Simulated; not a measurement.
Here is a calculation.

Contents of input.yaml:

```yaml
crystal:
  lattice:
    - [1.50659145, 0.8698309792, 5.3990454898]
    - [-1.50659145, 0.8698309792, 5.3990454898]
    - [0.0, -1.7396619584, 5.3990454898]
  atoms:
    - { symbol: Ti, position: [0.5, 0.5, 0.5] }
    - { symbol: Na, position: [0.0, 0.0, 0.0] }
    - { symbol: O, position: [0.23619639, 0.23619639, 0.23619639] }
    - { symbol: O, position: [0.76380361, 0.76380361, 0.76380361] }
hamiltonian:
  xc: pbesol
  pseudopotentials: { kind: paw }
kpoints:
  mp_grid: { grid: [10, 10, 10] }
  band_path:
    path:
      - [[0.0, 0.0, 0.0], [0.5, 0.0, 0.0], [0.5, 0.1839705871, -0.1839705871]]
      - [[0.8160294129, 0.5, 0.1839705871], [0.5, 0.5, 0.5], [0.0, 0.0, 0.0], [0.3419852936, 0.0, -0.3419852936]]
      - [[0.6580147064, 0.3419852936, 0.0], [0.5, 0.5, 0.0], [0.6580147064, 0.6580147064, 0.1839705871], [0.5, 0.5, 0.5]]
      - [[0.5, 0.0, 0.0], [0.8160294129, 0.3419852936, 0.3419852936]]
    npoints: 14
scf:
  occupations: { method: fermi_dirac, width: 0.05 }
  n_extra_bands: 10
output:
  forces: true
  stress: true
  eigenvalues: true
  fatbands: true
```

Potentials or basis: built-in PAW.

The run is started by

```sh
$ dft run input.yaml --threads 2 --pin off --max-ram 5632MiB --backend cpu --events-out ev --progress --plain --runs-dir out
```

Question: What does it give for the band gap on the k mesh?

Answer: None (metal or under the smearing width).

Question: Estimate the pressure.

Answer: -3.9 GPa.

Stress tensor (GPa, compression positive):
```
-6.25  0.00  0.00
 0.00 -6.25  0.00
 0.00  0.00  0.87
```

Caveat: the pressure holds a Pulay correction of +0.6 GPa for the finite cutoff; an odd number of electrons without spin polarisation forces a metal; a magnetic or distorted state may lie lower; semilocal functionals often make such compounds metallic where correlation or magnetic order opens a gap, which also shifts bond lengths; the PAW data sets come from PBE, with cores solved anew for the run's functional, which leaves a small shift of forces and pressure.
